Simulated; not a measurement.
# Zone-centre phonons of CaC2 at 32 GPa: input and output

Computed with an electronic-structure code, DFT PBEsol, scalar-relativistic, plane waves, PAW.

It can be run as:
```bash
dft run input.yaml --threads 1 --pin off --backend cpu --events-out ev --progress --plain --runs-dir out  # memory cap (--max-ram) not shown
```

Input (bare energies are in eV):
```yaml
crystal:
  lattice:
    - [1.7488047353, 1.0096728847, 3.4641121976]
    - [-1.7488047353, 1.0096728847, 3.4641121976]
    - [0.0, -2.0193457694, 3.4641121976]
  atoms:
    - { symbol: Ca, position: [0.0, 0.0, 0.0] }
    - { symbol: C, position: [0.5592224008, 0.5592224008, 0.5592224008] }
    - { symbol: C, position: [0.4407775992, 0.4407775992, 0.4407775992] }
basis:
  ecutwfc: 420
kpoints:
  mp_grid: { grid: [9, 9, 9] }
hamiltonian:
  xc: pbesol
scf:
  occupations: { method: fixed }
output:
  eigenvalues: true
phonons:
  method: dfpt
  dielectric: true
  rigid_motions: translations
  eigenvectors: true
```

The end of the output:
```
--- Phonons (Γ-DFPT): 4 representative perturbations + reference, on 205 of 729 k-points (Σ response iterations 12) ---
  k mesh reduced under 2 symmetry operations, with k and −k counted as one. Each operation leaves every solved perturbation unchanged. A smaller set is not considered because the run solves the response ...
  ASR residual: 9.955e-5 → 0.000e0 eV/Å²; symmetrization residual: 7.481e-7 eV/Å²
  ASR residual per site (eV/Å²): 9.53e-5 9.96e-5 9.96e-5
  Γ frequencies (cm⁻¹): 0.00 0.00 0.00 337.48 393.70 393.70 477.89 477.89 2023.77
  ε∞ (high-frequency dielectric tensor):
        4.427996     0.000000     0.000000
       -0.000000     4.427996    -0.000000
       -0.000000    -0.000000     5.947886
  ε⁰ (static dielectric tensor: ions relaxed, cell fixed):
        6.547910     0.000000    -0.000000
        0.000000     6.547910    -0.000000
       -0.000000    -0.000000    10.001922
  ε⁰ − ε∞ (ionic part):
        2.119914     0.000000    -0.000000
        0.000000     2.119914    -0.000000
       -0.000000    -0.000000     4.054036
  softest optical mode at Γ: 337.48 cm⁻¹; the repairs (sum rule, projections) moved no ω² at Γ by more than (1.55 cm⁻¹)²
  Born effective charges Z* (e; rows j = field, columns β = displacement):
    site 0:
         2.32881    0.00000    0.00000
         0.00000    2.32881   -0.00000
         0.00000   -0.00000    2.27430
    site 1:
        -1.16440    0.00000    0.00000
         0.00000   -1.16440    0.00000
         0.00000    0.00000   -1.13715
    site 2:
        -1.16440    0.00000    0.00000
         0.00000   -1.16440    0.00000
         0.00000    0.00000   -1.13715
  Z* charge neutrality: 4.430e-6 e pre-enforcement
  k-mesh period / interband length: 36.1 Å / 1.70 Å = 21.19 at k = (0.0000, 0.0000, 0.0000), direct gap 3.310 eV — 14 or more, which is no proof of convergence
  optical modes at Γ without the LO–TO term, one row a degenerate level:
      ω (cm⁻¹) modes IR ((D/Å)²/amu)
        337.48      1             7.9451
        393.70      2             0.0000
        477.89      2            16.6611
       2023.77      1             0.0000
  optical modes at Γ + LO–TO along q̂ = [1.0000, 0.0000, 0.0000]:
      ω (cm⁻¹) modes IR ((D/Å)²/amu)
        337.48      1             7.9451
        393.70      2             0.0000
        477.89      1             8.3305
        581.13      1             8.3305
       2023.77      1             0.0000
  optical modes at Γ + LO–TO along q̂ = [0.0000, 1.0000, 0.0000]:
      ω (cm⁻¹) modes IR ((D/Å)²/amu)
        337.48      1             7.9451
        393.70      2             0.0000
        477.89      1             8.3305
        581.13      1             8.3305
       2023.77      1             0.0000
  optical modes at Γ + LO–TO along q̂ = [0.0000, 0.0000, 1.0000]:
      ω (cm⁻¹) modes IR ((D/Å)²/amu)
        393.70      2             0.0000
        437.64      1             7.9451
        477.89      2            16.6611
       2023.77      1             0.0000
```

Other phases may be more stable at this pressure.

Time and hardware: the PBEsol phonon run behind this took 81 s of wall time on one thread (processor not recorded). The program was a development build.
